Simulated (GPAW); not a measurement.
## TiAl3 in GPAW: the effect of target pressure

The system is TiAl3.

```
CELL_PARAMETERS angstrom
-1.91111 1.91111 4.28067
1.91111 -1.91111 4.28067
1.91111 1.91111 -4.28067
ATOMIC_POSITIONS crystal
Ti 0.00000 0.00000 0.00000
Al 0.25000 0.75000 0.50000
Al 0.75000 0.25000 0.50000
Al 0.50000 0.50000 0.00000
```

The cell comes from a database or a generator and needn't be the stable form of this composition.

Alike in all runs:

```yaml
Program: GPAW 26.7.0
Task: relaxation of cell and atoms
Functional: PBE
Potentials_or_basis: GPAW PAW data sets (gpaw-data 1.2.1)
Cutoff: 600 eV
Basis: pw
k_mesh: 5 × 5 × 5
Occupations: fermi-dirac, width 0.05 eV
Spin: no spin polarisation
```

Each run relaxes the cell or the atoms first.

| target pressure | target pressure | relaxed volume (Å³/atom) |
| --- | --- | --- |
| 0 GPa | - | 15.94 |
| 2 GPa | 2 GPa | 15.66 |
| 5 GPa | 5 GPa | 15.28 |
| 10 GPa | 10 GPa | 14.72 |
| 20 GPa | 20 GPa | 13.84 |
| 30 GPa | 30 GPa | ? |

Question: What does the run with target pressure 30 GPa give?

Answer: Relaxed volume 13.16 Å³/atom.

Worked out: In Murnaghan's law V^(-B') rises as a straight line in P. The other rows fit best with B' = 3.6, V0 = 15.94 Å³/atom and B0 = 108 GPa, which gives 13.16 Å³/atom at 30 GPa, against the run's 13.16.

Caveats: all runs use coarse meshes; the real-space grid changes only in steps as the cell moves; the volume moved by over 15 % at a fixed basis, so the end points are rough (some runs).

Timing: 6 timed runs behind this (PBE cell relaxation; inputs of 4 atoms) needed 56 s to 2.2 min of wall time each (median 1.8 min), on one thread of Arm Neoverse V2. The hosts were shared with other jobs.
